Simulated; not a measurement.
# Ga2Cu: one input, then a changed one

The cell is COD entry 1524302, as deposited and not checked against the literature; nothing was relaxed.

First run: DFT, PBE, all-electron LAPW, scalar-relativistic.

Command: `dft run input.yaml --threads 1 --pin off --max-ram 3072MiB --backend cpu --events-out ev --progress --plain --runs-dir out` The run took 120 s on 1 thread of Arm Neoverse V2, with other jobs on the host.

```yaml
crystal:
  lattice:
    - [2.83, 0.0, 0.0]
    - [0.0, 2.83, 0.0]
    - [0.0, 0.0, 5.839]
  atoms:
    - { symbol: Ga, position: [0.5, 0.5, 0.295] }
    - { symbol: Ga, position: [0.5, 0.5, 0.705] }
    - { symbol: Cu, position: [0.0, 0.0, 0.0] }
kpoints:
  mp_grid: { grid: [14, 14, 7] }
  band_path:
    path:
      - [0.0, 0.0, 0.0]
      - [0.0, 0.5, 0.0]
      - [0.5, 0.5, 0.0]
      - [0.0, 0.0, 0.0]
      - [0.0, 0.0, 0.5]
      - [0.0, 0.5, 0.5]
      - [0.5, 0.5, 0.5]
      - [0.0, 0.0, 0.5]
      - [0.0, 0.5, 0.0]
    npoints: 14
scf:
  occupations: { method: fermi_dirac, width: 0.08 }
hamiltonian:
  xc: pbe
  pseudopotentials: { kind: all_electron, lapw: { basis_error: 0.001 } }
output:
  forces: true
  stress: true
  eigenvalues: true
  populations: true
  dos: { projected: true, de: 0.2, e_range: [-14, 8] }
```

Result: converged; pressure 1.41 GPa; largest force 0.980 eV/Å; 12 SCF iterations.

The input is then changed:

```diff
@@ -9,5 +9,5 @@
     - { symbol: Cu, position: [0.0, 0.0, 0.0] }
 kpoints:
-  mp_grid: { grid: [14, 14, 7] }
+  mp_grid: { grid: [14, 14, 7], shift: [0.5, 0.5, 0.5] }
   band_path:
     path:
@@ -32,4 +32,3 @@
   eigenvalues: true
   populations: true
-  dos: { projected: true, de: 0.2, e_range: [-14, 8] }
```

**Question.** Predict the outcome of the changed run.

**Answer.** It converged; energy at zero smearing -2.7 meV/atom from the first run; pressure 1.35 GPa; largest force 0.975 eV/Å; 12 SCF iterations.
